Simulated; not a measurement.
**MgTe: stress in a strained cell**

Aim: deform MgTe (equal xx and yy strain of -1 %) and compute stress, forces and field gradients with LAPW, PAW and all-electron datasets made for the crystal.

Program: an electronic-structure code. Level of theory: DFT PBE, scalar-relativistic. These are calculated values, not measurements.

## (1) The starting structure

It takes space group P6_3mc (No. 186, hexagonal). Conventional cell: a = 4.540 Å, b = 4.540 Å, c = 7.395 Å, α = 90.00°, β = 90.00°, γ = 120.00°. Around Mg (site symmetry 3m) lie 4 Te at 2.74 to 2.79 Å. Te (site symmetry 3m) is surrounded by 4 Mg at 2.74 to 2.79 Å.

Structure file:

```xyz
4
Lattice="4.5400 0.0000 0.0000 -2.2700 3.9318 0.0000 0.0000 0.0000 7.3950" Properties=species:S:1:pos:R:3 pbc="T T T"
Mg    0.0000    2.6212    0.0000
Mg    2.2700    1.3106    3.6975
Te    0.0000    2.6212    2.7361
Te    2.2700    1.3106    6.4336
```

Atoms are numbered in the order of the input: Mg1, Mg2, Te3, Te4.

## (2) After the deformation

Space group P6_3mc before, P6_3mc after.

## (3) Full-potential LAPW

Contents of input.yaml:

```yaml
crystal:
  lattice:
    - [4.4946020006, 0.0, 0.0]
    - [-2.2473010003, 3.8924395124, 0.0]
    - [0.0, 0.0, 7.395]
  atoms:
    - { symbol: Mg, position: [0.3333333333, 0.6666666667, 0.0] }
    - { symbol: Mg, position: [0.6666666667, 0.3333333333, 0.5] }
    - { symbol: Te, position: [0.3333333333, 0.6666666667, 0.37] }
    - { symbol: Te, position: [0.6666666667, 0.3333333333, 0.87] }
kpoints:
  mp_grid: { grid: [9, 9, 5] }
  band_path:
    path:
      - [0.0, 0.0, 0.0]
      - [0.5, 0.0, 0.0]
      - [0.3333333333, 0.3333333333, 0.0]
      - [0.0, 0.0, 0.0]
      - [0.0, 0.0, 0.5]
      - [0.5, 0.0, 0.5]
      - [0.3333333333, 0.3333333333, 0.5]
      - [0.0, 0.0, 0.5]
      - [0.5, 0.0, 0.5]
    npoints: 5
scf:
  occupations: { method: fermi_dirac, width: 0.03 }
hamiltonian:
  xc: pbe
  pseudopotentials: { kind: all_electron, lapw: { basis_error: 0.0005 } }
output:
  forces: true
  stress: true
  eigenvalues: true
```

Run with:

```console
> dft run input.yaml --threads 1 --pin off --max-ram 6144MiB --backend cpu --events-out ev --progress --plain --runs-dir out
```

Log, cut to the lines that bear on the results:

```text
LAPW: plane waves up to 7.778 Å⁻¹, error target 5.0e-4 eV per atom; small_component_spin mean_spin; Mg in spheres of 1.252 Å, 10 of its electrons in bands, Dirac shells []; Te in spheres of 1.484 Å, 24 of its electrons in bands, Dirac shells []
[...]
Pseudopotentials: kind: all_electron
Pseudopotential: Mg, LAPW, valence charge 10, Koelling and Harmon's equation, gaussian nucleus
Pseudopotential: Te, LAPW, valence charge 24, Koelling and Harmon's equation, gaussian nucleus
Functional definition: PBE
[...]
Crystal: 4 atoms, lattice volume = 129.375 Å³
Basis set: ecut = 230.48036926160546 eV, 1039 PW (Γ), exchange–correlation at level 2
Bands: 41, of which v1, the nominal top of the filled ones, is band 34 counted from 1 (33 counted from 0)
Symmetry: 12 space group operations
Space group: P63mc (ITA 186), of the structure as read, at distance tolerance 5.1e-5 Å
k-points: 36 of 405 (time reversal used)
[...]
SCF iter   1: F=—  HF=-380675.308971 eV  |F-HF|=—  |Δ(HF+E_count)|=         —  Δρ=2.23e-2  dr2=1.34e0  ethr=1.97e-3  ⟨swp⟩=2.0  Hψ=9714  notcnv=0
[...]
the basis was enlarged: its passes take 596.7 KiB over the memory plan, 1 of 1 planned eigensolver slots
[...]
SCF iter   9: F=-380674.965735 eV  HF=-380674.965735 eV  |F-HF|=1.90e-8  |Δ(HF+E_count)|=   3.50e-7  Δρ=1.89e-6  dr2=6.92e-9  ethr=1.49e-10  ⟨swp⟩=3.0  Hψ=4535  notcnv=0
[...]
NSCF: frozen V_eff on 41 k-points
SCF converged after 9 iterations
Free energy (F): -380674.965735 eV
[...]
E sigma→0 (E₀):  -380674.965735 eV
Fermi energy:    7.071179 eV
[...]
--- Forces (eV/Å), atoms counted from 1 ---
  atom   1  Mg     0.00000000    -0.00000000    -0.14686258
  atom   2  Mg    -0.00000000     0.00000000    -0.14686258
  atom   3  Te     0.00000000     0.00000000     0.14685562
  atom   4  Te     0.00000000    -0.00000000     0.14685562
[...]
--- Stress (GPa, compression-positive) ---
        2.313329       0.000000       0.000000
        0.000000       2.313329       0.000000
        0.000000       0.000000       2.817410
  P = ⅓ Tr σ = 2.4814 GPa (24.814 kbar)
--- Band table (eV; the first three rows and the last of 36) ---
[...]
```

It took 35 s on 1 thread of Intel Xeon 6975P-C (Granite Rapids), shared host; peak memory 0.5 GiB.

This run gives: pressure 2.48 GPa; gap 2.61 eV, direct at Γ; largest force 0.147 eV/Å.

## (4) Frozen-core PAW

Contents of input.yaml:

```yaml
crystal:
  lattice:
    - [4.4946020006, 0.0, 0.0]
    - [-2.2473010003, 3.8924395124, 0.0]
    - [0.0, 0.0, 7.395]
  atoms:
    - { symbol: Mg, position: [0.3333333333, 0.6666666667, 0.0] }
    - { symbol: Mg, position: [0.6666666667, 0.3333333333, 0.5] }
    - { symbol: Te, position: [0.3333333333, 0.6666666667, 0.37] }
    - { symbol: Te, position: [0.6666666667, 0.3333333333, 0.87] }
kpoints:
  mp_grid: { grid: [9, 9, 5] }
scf:
  occupations: { method: fermi_dirac, width: 0.03 }
hamiltonian:
  xc: pbe
  pseudopotentials: { kind: paw }
output:
  forces: true
  stress: true
  eigenvalues: true
  efg: { contact_densities: true }
```

Run with:

```console
> dft run input.yaml --threads 1 --pin off --max-ram 6144MiB --backend cpu --events-out ev --progress --plain --runs-dir out
```

Log:

```text
Te: output.efg is read without spin–orbit coupling, which moves field gradients at and beside such atoms by some per cent and up to a factor of two; PAW files take it under magnetization.noncollinear and magnetization.spin_orbit
Engine: dft
Pseudopotentials: kind: paw
Pseudopotential: Mg, paw, valence charge 10, recommended cutoff 420 eV (normal)
Pseudopotential: Te, paw, valence charge 16, recommended cutoff 420 eV (normal)
[... 1 set-up line as earlier in the session ...]
  parameter kappa = 0.804
  parameter beta = 0.06672455060314922
  exchange = pbe_x(kappa = kappa, mu = beta*pi^2/3)
  correlation = pbe_c(beta = beta)
Crystal: 4 atoms, lattice volume = 129.375 Å³
Basis set: ecut = 420 eV, 2539 PW (Γ), exchange–correlation on 64×64×100 points (8 copies of the dense FFT grid, shifted against one another)
Bands: 32, of which v1, the nominal top of the filled ones, is band 26 counted from 1 (25 counted from 0)
[... 2 set-up lines as earlier in the session ...]
k-points: 36 of 405 (time reversal used)
Non-local potential: Mg, projectors of the file, l = 0: 3, l = 1: 2, l = 2: 1
Non-local potential: Te, projectors of the file, l = 0: 2, l = 1: 2, l = 2: 2, l = 3: 2
PAW form: soft (Blöchl's): semilocal exchange-correlation on the pseudo side does not see the compensation charge
PAW one-centre angular grid: Mg, 110 points (default); XC on 64 Gauss nodes
PAW one-centre angular grid: Te, 590 points (default); XC on 64 Gauss nodes
Initial density: superposition of atomic densities (neutral atoms: chi_scale 0, normalization atom), corrected by the library's trained network
Initial wavefunctions: pseudopotential atomic-orbital guess
Functional: x = pbe(κ = 0.804, μ = 0.2195149727645171), c = pbe(β = 0.06672455060314922)
SCF iter   1: F=—  HF=-17810.985389 eV  |F-HF|=—  |Δ(HF+E_count)|=         —  Δρ=7.95e-4  dr2=1.60e-3  ethr=1.77e-3  ⟨swp⟩=8.5  Hψ=5732  notcnv=0  defer=1
preconditioner: auto → Resta (q_TF=auto, 2.344 Å⁻¹)  ε∞=3.2  [insulator: Δε(μ)=2.608 eV  Ē_g=8.715 eV  σ=0.030 eV  W_gap=1.00  n_scr=34 (ndim 8)  ℏωp=13.1 eV  f_vac=0.098  D(μ)=0.00/eV (n_scr^D=0)  ε∞_Penn≈3.2]
SCF iter   2: F=—  HF=-17810.983455 eV  |F-HF|=—  |Δ(HF+E_count)|=   1.93e-3  Δρ=4.94e-4  dr2=6.88e-4  ethr=3.08e-6  ⟨swp⟩=2.6  Hψ=2203  notcnv=0  defer=29
SCF iter   3: F=—  HF=-17810.983414 eV  |F-HF|=—  |Δ(HF+E_count)|=   4.10e-5  Δρ=2.34e-4  dr2=6.95e-5  ethr=1.32e-6  ⟨swp⟩=3.0  Hψ=1980  notcnv=0  defer=8
automatic band count: iteration 3 solves 31 bands in place of 32: the levels show a gap, and the empty bands left out lie too high to hold charge; the band table lists the bands solved (type scf.n_extra_bands for more)
SCF iter   4: F=—  HF=-17810.983384 eV  |F-HF|=—  |Δ(HF+E_count)|=   2.93e-5  Δρ=9.67e-5  dr2=1.37e-5  ethr=1.34e-7  ⟨swp⟩=2.0  Hψ=1962  notcnv=0  defer=8
SCF iter   5: F=—  HF=-17810.983384 eV  |F-HF|=—  |Δ(HF+E_count)|=   2.54e-8  Δρ=1.83e-5  dr2=6.96e-7  ethr=2.64e-8  ⟨swp⟩=2.0  Hψ=1962  notcnv=0  defer=8
SCF iter   6: F=-17810.983385 eV  HF=-17810.983385 eV  |F-HF|=3.46e-8  |Δ(HF+E_count)|=   8.49e-7  Δρ=3.96e-6  dr2=2.96e-8  ethr=1.92e-10  ⟨swp⟩=6.1  Hψ=5125  notcnv=0
SCF 1 converged in 6 iterations: F = -17810.983385 eV  dr2 = 2.96e-8
SCF converged after 6 iterations
Free energy (F): -17810.983385 eV
Harris-Foulkes:  -17810.983385 eV  (|F-HF|=3.46e-8)
Internal energy: -17810.983385 eV  (E = F + TS)
E sigma→0 (E₀):  -17810.983385 eV
Fermi energy:    6.110719 eV
--- Per-component energies (eV) ---
  E_band       = -1315.077210
  E_kinetic    = 514.260954
  E_local      = -6532.616459  (includes V_loc(G=0)·N_el)
  E_nonlocal   = -428.053648
  E_hartree    = 3117.273263
  E_xc         = -307.300710
  E_vxc        = -284.129648  (∫ρ·V_xc dr)
  E_paw        = -9911.308563  (= ΣΔE_a)
  E_vpaw       = -819.086619  (= ΣTr[D̂ρ^β])
  E_aug_tail   = -0.000428  (compensation charges beyond the density's cutoff)
  E_ewald      = -4263.237794
  E_smearing   = -0.000000  (= −TS)
  E_closure    = -0.000000  (closes the sum)
  Σ components = -17810.983385   (vs F -17810.983385, Δ=0.00e0)
--- Forces (eV/Å), atoms counted from 1 ---
  atom   1  Mg     0.00000000    -0.00000000    -0.14689558
  atom   2  Mg     0.00000000     0.00000000    -0.14689558
  atom   3  Te     0.00000000     0.00000000     0.14684433
  atom   4  Te     0.00000000    -0.00000000     0.14684433
  max |Σ_I F_I| component: 1.02e-4 eV/Å
--- Stress (GPa, compression-positive) ---
        2.313048       0.000000       0.000000
        0.000000       2.313048       0.000000
        0.000000      -0.000000       2.815916
  P = ⅓ Tr σ = 2.4807 GPa (24.807 kbar)
--- PAW observables at the nuclei: V_zz in 10²¹ V/m², potentials from the cell's mean, atoms counted from 1 ---
  atom   1  Mg V_zz =    -0.178028   η = 0.0000   by run symmetry: allowed
            electrostatic potential = -1099.826073 V   contact ρ = 7798.846345 e/Å³
  atom   2  Mg V_zz =    -0.178028   η = 0.0000   by run symmetry: allowed
            electrostatic potential = -1099.826073 V   contact ρ = 7798.846345 e/Å³
  atom   3  Te V_zz =    +1.240712   η = 0.0000   by run symmetry: allowed
            electrostatic potential = -8644.298306 V   contact ρ = 1468697.580213 e/Å³
  atom   4  Te V_zz =    +1.240712   η = 0.0000   by run symmetry: allowed
            electrostatic potential = -8644.298306 V   contact ρ = 1468697.580213 e/Å³
--- Band table (eV; the first three rows and the last of 36) ---
  k-point 0: bands = ["-70.2857", "-70.2857", "-37.0412", "-37.0412", "-37.0412", "-37.0412", "-37.0390", "-37.0389", "-30.3763", "-30.3759", "-30.3711", "-30.3711", "-30.3710", "-30.3710", "-30.3624", "-30.3624", "-30.3620", "-30.3620", "-5.6209", "-4.9714", "1.3033", "4.2893", "4.2893", "4.6529", "4.7803", "4.7803", "7.3976", "7.9150", "10.1383", "10.1383", "10.4142"]
  k-point 1: bands = ["-70.2857", "-70.2857", "-37.0412", "-37.0412", "-37.0412", "-37.0412", "-37.0390", "-37.0389", "-30.3762", "-30.3759", "-30.3711", "-30.3711", "-30.3710", "-30.3710", "-30.3623", "-30.3623", "-30.3621", "-30.3621", "-5.5681", "-5.0452", "1.5334", "4.0927", "4.3317", "4.3317", "4.7284", "4.7284", "7.9176", "8.0144", "10.1529", "10.1529", "10.2425"]
  k-point 2: bands = ["-70.2857", "-70.2857", "-37.0412", "-37.0412", "-37.0412", "-37.0412", "-37.0390", "-37.0389", "-30.3761", "-30.3760", "-30.3711", "-30.3711", "-30.3710", "-30.3710", "-30.3622", "-30.3622", "-30.3621", "-30.3621", "-5.4223", "-5.2241", "2.1708", "3.0896", "4.4469", "4.4469", "4.5980", "4.5980", "8.2723", "8.4426", "10.2708", "10.2708", "10.3965"]
  k-point 35: bands = ["-70.2857", "-70.2857", "-37.0413", "-37.0413", "-37.0413", "-37.0413", "-37.0389", "-37.0389", "-30.3756", "-30.3756", "-30.3714", "-30.3714", "-30.3711", "-30.3710", "-30.3620", "-30.3619", "-30.3619", "-30.3619", "-4.7967", "-4.7967", "1.7302", "1.7302", "2.5760", "2.8795", "3.9666", "3.9666", "8.7864", "8.7864", "9.3147", "10.3443", "11.5697"]
```

Wall time 6.4 s (1 thread of Intel Xeon 6975P-C (Granite Rapids), shared host); peak memory 0.45 GiB.


[end of part 1 of 2]
